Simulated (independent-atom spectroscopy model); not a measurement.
# Microprobe k-ratios of SrMg₂N₂

Material: SrMg₂N₂, density 3.707 g/cm³ (from a DFT-relaxed cell). k-ratios are calculated against notional pure-element standards by Monte Carlo with 8000 tracks; absorption is included, secondary fluorescence is not, and H to Be give no line. Absorption of lines under 1 keV comes from tables that are poor there, so their k-ratios are uncertain by tens of per cent; lines near an edge of the matrix are ill-defined too.

Beam 15 keV at normal incidence, take-off angle 40°.

```
 line  mass share (%)  k-ratio  k / mass fraction  escaping fraction  mean depth (nm)
Sr Lα            53.3    0.414               0.78               0.72              470
Mg Kα            29.6    0.249               0.84               0.67              490
 N Kα            17.1   0.0353               0.21               0.10              530
```

Run: 0.73 s of CPU time on 1 thread of Intel(R) Xeon(R) Processor @ 2.60GHz (shared host), peak memory 0.87 GiB. The time includes the standards where they had not yet been cached.
